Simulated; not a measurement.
A run of the program is set up as follows.

Contents of input.yaml:

```yaml
crystal:
  lattice:
    - [3.63966418, 0.0, 0.0]
    - [-1.81983209, 3.1520416411, 0.0]
    - [0.0, 0.0, 6.05556247]
  atoms:
    - { symbol: Hf, position: [0.0, 0.0, 0.0] }
    - { symbol: S, position: [0.3333333333, 0.6666666667, 0.23604795] }
    - { symbol: S, position: [0.6666666667, 0.3333333333, 0.76395205] }
hamiltonian:
  xc: pbe
  pseudopotentials: { kind: paw }
kpoints:
  mp_grid: { grid: [8, 8, 5] }
scf:
  occupations: { method: gaussian, width: 0.016 }
output:
  forces: true
  stress: true
  eigenvalues: true
```

Potentials or basis: built-in PAW.

The run is started by

```sh
$ dft run input.yaml --threads 2 --pin off --max-ram 5632MiB --backend cpu --events-out ev --progress --plain --runs-dir out
```

(1) Estimate the largest force.

(2) What does it give for the band gap on the k mesh?

(3) What does it give for the pressure?

## Answers

(1) 0.216 eV/Å.

(2) 1.20 eV, indirect (least direct gap 1.92 eV).

(3) 1.9 GPa.

Caveat: odd divisions of the mesh miss points on the zone boundary, where band edges often lie, so the gap on the mesh can be too wide; spin-orbit coupling is left out, which moves the levels of the heavy elements; this functional lacks dispersion, which binds the layers, so the pressure and a relaxed spacing across them are unreliable.

The gap isn't set beside the measured one, since this odd mesh misses points on the zone boundary.

Cost: the PBE single point behind this (3 atoms in its input) needed 2.6 s (wall time) on 2 threads of Intel Xeon at 2.7 GHz, with a peak memory of 0.4 GiB. The host was shared with other jobs. The program was a development build.
